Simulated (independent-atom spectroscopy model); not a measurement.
**CaIn₂: microprobe k-ratios**

Material: CaIn₂, density 5.507 g/cm³ (from a DFT-relaxed cell). k-ratios are calculated against notional pure-element standards by Monte Carlo with 8000 tracks; absorption is included, secondary fluorescence is not, and H to Be give no line.

Beam 20 keV at normal incidence, take-off angle 40°.

| line | mass share (%) | k-ratio | k / mass fraction | escaping fraction | mean depth (nm) |
| --- | --- | --- | --- | --- | --- |
| Ca Kα | 14.9 | 0.166 | 1.12 | 0.88 | 470 |
| In Lα | 85.1 | 0.841 | 0.99 | 0.85 | 480 |

Run: 0.72 s of CPU time on 1 thread of Intel(R) Xeon(R) Processor @ 2.60GHz (shared host), peak memory 0.87 GiB. The time includes the standards where they had not yet been cached.
